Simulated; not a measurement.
# TaSe2 (R3m): single point with PBE

Aim: the single point of TaSe2 with PBE.

All numbers are computed with an electronic-structure code; they aren't measurements. Logs are shortened: lines on timing, memory, paths and dates and some standing lists are left out, and cuts for length are marked.

## 1. The structure

Symmetry: R3m, No. 160, trigonal system. The conventional cell has a = 3.472 Å, b = 3.472 Å, c = 20.218 Å, α = 90.00°, β = 90.00°, γ = 120.00°. Ta (site symmetry 3m) has 6 Se at 2.60 to 2.61 Å as nearest neighbours. Se (site symmetry 3m) is surrounded by 3 Ta at 2.61 Å. Se (site symmetry 3m) has 3 Ta at 2.60 Å as nearest neighbours.

Measurements of this composition are mostly on another form, of space group No. 194.

## 2. Single point, PBE

Input file input.yaml:

```yaml
crystal:
  lattice:
    - [1.7359040624, 1.0022246777, 6.73926787]
    - [-1.7359040624, 1.0022246777, 6.73926787]
    - [0.0, -2.0044493554, 6.73926787]
  atoms:
    - { symbol: Ta, position: [0.99993793, 0.99993793, 0.99993793] }
    - { symbol: Se, position: [0.58417106, 0.58417106, 0.58417106] }
    - { symbol: Se, position: [0.74889101, 0.74889101, 0.74889101] }
hamiltonian:
  xc: pbe
  pseudopotentials: { kind: paw }
kpoints:
  mp_grid: { grid: [9, 9, 9] }
scf:
  occupations: { method: gaussian, width: 0.028 }
output:
  forces: true
  stress: true
  eigenvalues: true
```

Potentials or basis: built-in PAW.

Run with:

```sh
> dft run input.yaml --threads 2 --pin off --max-ram 5632MiB --backend cpu --events-out ev --progress --plain --runs-dir out
```

What it wrote:

```text
Warning: RAYON_NUM_THREADS=2 ignored (pool sized by the plan → 2); use --threads N
basis.fft_grid_basis auto: the FFT boxes are laid along the combinations [[1, 0, -1], [0, 1, -1], [0, 0, 1]] of the cell's own vectors, 3.472, 3.472 and 7.031 Å long. The dense box has 24×24×48 points. Along the cell's own vectors, as sized, it would have 48×48×48, 4.00 times as many. Of the 6 symmetry operations that the crystal satisfies within crystal.symmetry.tolerance (time reversal apart; of a slab, those that keep its plane) the dense box along the cell's own vectors carries 6, and the one as laid loses 4 of those. basis.fft_grid_basis: typed keeps the cell's own vectors: state it where this run's energies or levels are differenced outside the engine with another run's, or held beside a run that keeps those vectors.
Engine: dft, aarch64-unknown-linux-gnu
Pseudopotentials: kind: paw
Pseudopotential: Ta, paw, valence charge 13, recommended cutoff 420 eV (normal), Ta.paw
Pseudopotential: Se, paw, valence charge 16, recommended cutoff 420 eV (normal), Se.paw
Functional definition: PBE
  parameter kappa = 0.804
  parameter beta = 0.06672455060314922
  exchange = pbe_x(kappa = kappa, mu = beta*pi^2/3)
  correlation = pbe_c(beta = beta)
Crystal: 3 atoms, lattice volume = 70.348 Å³
Basis set: ecut = 420 eV, 1373 PW (Γ), FFT grids on a1−a3, a2−a3, a3, exchange–correlation on 48×48×96 points (8 copies of the dense FFT grid, shifted against one another)
Bands: 27, of which v1, the nominal top of the filled ones, is band 23 counted from 1 (22 counted from 0)
Symmetry: 6 space group operations
Space group: R3m (ITA 160), of the structure as read, at distance tolerance 4.1e-5 Å
k-points: 85 of 729 (time reversal used)
Non-local potential: Ta, projectors of the file, l = 0: 3, l = 1: 2, l = 2: 2, l = 3: 1
Non-local potential: Se, projectors of the file, l = 0: 2, l = 1: 2, l = 2: 3, l = 3: 1
PAW form: soft (Blöchl's): semilocal exchange-correlation on the pseudo side does not see the compensation charge
PAW one-centre angular grid: Ta, 590 points (default); XC on 64 Gauss nodes
PAW one-centre angular grid: Se, 590 points (default); XC on 64 Gauss nodes
Initial density: superposition of atomic densities (neutral atoms: chi_scale 0, normalization atom), corrected by the library's trained network
Initial wavefunctions: pseudopotential atomic-orbital guess
Functional: x = pbe(κ = 0.804, μ = 0.2195149727645171), c = pbe(β = 0.06672455060314922)
SCF iter   1: F=—  HF=-20872.859674 eV  |F-HF|=—  |Δ(HF+E_count)|=         —  Δρ=3.74e-3  dr2=1.25e-2  ethr=1.77e-3  ⟨swp⟩=6.1  Hψ=9702  notcnv=0
preconditioner: auto → LDOS  [metal: Δε(μ)=0.013 eV  Ē_g=8.270 eV  σ=0.028 eV  W_gap=0.25  n_scr=22 (ndim 8)  ℏωp=18.3 eV  f_vac=0.103  D(μ)=2.99/eV (n_scr^D=28)  β→1.0]
SCF iter   2: F=—  HF=-20872.864861 eV  |F-HF|=—  |Δ(HF+E_count)|=   5.19e-3  Δρ=1.17e-3  dr2=7.97e-4  ethr=2.78e-5  ⟨swp⟩=2.0  Hψ=3894  notcnv=0  defer=32
SCF iter   3: F=—  HF=-20872.864943 eV  |F-HF|=—  |Δ(HF+E_count)|=   8.19e-5  Δρ=5.76e-4  dr2=7.39e-4  ethr=1.77e-6  ⟨swp⟩=2.0  Hψ=4424  notcnv=0  defer=32
SCF iter   4: F=—  HF=-20872.864844 eV  |F-HF|=—  |Δ(HF+E_count)|=   9.94e-5  Δρ=1.68e-4  dr2=2.38e-5  ethr=1.64e-6  ⟨swp⟩=2.0  Hψ=2753  notcnv=0  defer=32
SCF iter   5: F=—  HF=-20872.864843 eV  |F-HF|=—  |Δ(HF+E_count)|=   6.54e-7  Δρ=4.87e-5  dr2=3.16e-6  ethr=5.29e-8  ⟨swp⟩=2.0  Hψ=3928  notcnv=0  defer=32
SCF iter   6: F=-20872.864843 eV  HF=-20872.864843 eV  |F-HF|=4.56e-8  |Δ(HF+E_count)|=   6.28e-7  Δρ=1.07e-5  dr2=6.10e-8  ethr=2.22e-10  ⟨swp⟩=5.2  Hψ=11167  notcnv=0
SCF 1 converged in 6 iterations: F = -20872.864843 eV  dr2 = 6.10e-8
SCF converged after 6 iterations
Free energy (F): -20872.864843 eV
Harris-Foulkes:  -20872.864843 eV  (|F-HF|=4.56e-8)
Internal energy: -20872.863662 eV  (E = F + TS)
E sigma→0 (E₀):  -20872.864252 eV
Entropy (-TS):   -0.001180 eV (-0.393 meV/atom)
Fermi energy:    10.096023 eV
--- Per-component energies (eV) ---
  E_band       = -918.109633
  E_kinetic    = 603.102270
  E_local      = -6044.553722  (includes V_loc(G=0)·N_el)
  E_nonlocal   = -1177.431071
  E_hartree    = 2888.307226
  E_xc         = -427.335619
  E_vxc        = -401.007668  (∫ρ·V_xc dr)
  E_paw        = -12218.987450  (= ΣΔE_a)
  E_vpaw       = 325.165186  (= ΣTr[D̂ρ^β])
  E_aug_tail   = -0.001000  (compensation charges beyond the density's cutoff)
  E_ewald      = -4495.964298
  E_smearing   = -0.001180  (= −TS)
  E_closure    = 0.000000  (closes the sum)
  Σ components = -20872.864843   (vs F -20872.864843, Δ=0.00e0)
--- Forces (eV/Å), atoms counted from 1 ---
  atom   1  Ta     0.00000000     0.00000000    -0.01344844
  atom   2  Se    -0.00000000     0.00000000    -0.10517805
  atom   3  Se     0.00000000     0.00000000     0.11851453
  max |Σ_I F_I| component: 1.12e-4 eV/Å
--- Stress (GPa, compression-positive) ---
        0.437345       0.000000       0.000000
        0.000000       0.437345       0.000000
        0.000000       0.000000       1.374234
  P = ⅓ Tr σ = 0.7496 GPa (7.496 kbar)
--- Band table (eV; the first three rows and the last of 85) ---
  k-point 0: bands = ["-57.9982", "-37.0597", "-37.0597", "-37.0565", "-37.0565", "-37.0379", "-37.0379", "-37.0352", "-37.0352", "-37.0282", "-37.0250", "-24.4906", "-24.4252", "-24.4252", "-3.9938", "-2.6023", "4.2877", "8.1273", "8.1273", "9.1571", "9.1571", "9.6073", "10.5231", "13.2277", "13.2277", "13.4490", "13.4490"]
  k-point 1: bands = ["-57.9973", "-37.0596", "-37.0594", "-37.0565", "-37.0562", "-37.0379", "-37.0379", "-37.0353", "-37.0352", "-37.0281", "-37.0248", "-24.4858", "-24.4481", "-24.4305", "-3.8425", "-2.5467", "4.4981", "7.5838", "8.2629", "8.5409", "8.8847", "9.6913", "10.5019", "12.8725", "13.1727", "13.3012", "13.5454"]
  k-point 2: bands = ["-57.9951", "-37.0596", "-37.0587", "-37.0564", "-37.0556", "-37.0381", "-37.0380", "-37.0355", "-37.0353", "-37.0278", "-37.0245", "-24.5056", "-24.4737", "-24.4438", "-3.4307", "-2.3965", "5.0431", "6.4951", "7.5328", "8.3328", "8.6047", "9.3702", "10.1511", "12.5177", "13.0713", "13.5456", "14.1353"]
  k-point 84: bands = ["-57.9973", "-37.0596", "-37.0594", "-37.0565", "-37.0562", "-37.0380", "-37.0379", "-37.0352", "-37.0352", "-37.0281", "-37.0249", "-24.4858", "-24.4481", "-24.4305", "-3.7045", "-2.7698", "5.2548", "7.5532", "7.5681", "8.2401", "8.9211", "9.0568", "10.9474", "13.0532", "13.1952", "13.3052", "13.6262"]
```

It took 4.9 s on 2 threads of Arm Neoverse V2, shared host; peak memory 0.39 GiB.

Results:

| Property | Result |
| --- | --- |
| Free energy | -20872.8648 eV |
| Pressure | 0.7 GPa |
| Largest force | 0.119 eV/Å |
| Band gap on the k mesh | none (metal or under the smearing width) |

Forces in eV/Å, atoms in the order of the input:
```
Ta   0.000  0.000 -0.013
Se   0.000  0.000 -0.105
Se   0.000  0.000  0.119
```

Stress tensor (GPa, compression positive):
```
0.44 0.00 0.00
0.00 0.44 0.00
0.00 0.00 1.37
```

Levels at points of the mesh, in eV from the Fermi level:
```
           k point  band 18  band 19  band 20  band 21  band 22  band 23  band 24  band 25  band 26  band 27
(0.00, 0.00, 0.00)    -1.97    -1.97    -0.94    -0.94    -0.49     0.43     3.13     3.13     3.35     3.35
```
